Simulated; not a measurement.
Crystal: YNiC2.

```xyz
4
Lattice="3.6105 0.0000 0.0000 0.0000 2.2428 2.9912 0.0000 -2.2428 2.9912" Properties=species:S:1:pos:R:3 pbc="T T T"
Y     0.0000    0.0000    0.0188
Ni    1.8053    0.0000    3.6698
C     1.8053   -0.6846    1.8140
C     1.8053    0.6846    1.8140
```

The cell is a database's computed one.

Base run:

```yaml
Program: an electronic-structure code
Functional: r2SCAN
Potentials_or_basis: all-electron LAPW, scalar-relativistic
Cutoff: 516 eV (chosen from the basis error)
Basis_error_allowed: 0.002 eV/atom
k_mesh: 7 × 8 × 8
Occupations: fermi-dirac, width 0.05 eV
Spin: collinear spin, ferromagnetic start
Starting_moments: "[0.0, 1.0, 0.0, 0.0] μB"
```

Its results: pressure -0.3 GPa; net moment 0.00 μB per cell; largest force 0.111 eV/Å.

The run is repeated on the same cell with these changes: functional from r2SCAN to PBEsol. What comes out?

Pressure -3.6 GPa; net moment 0.00 μB per cell; largest force 0.179 eV/Å.

Caveats: the starting moments weren't kept.

Wall time of the runs with 4 atoms in the input: PBEsol band structure, 2 min; r2SCAN band structure, 2.8 min. They ran on 4 threads of Arm Neoverse V1. The times give a sense of scale, and aren't a controlled comparison. The hosts were shared, and the program was a development build.
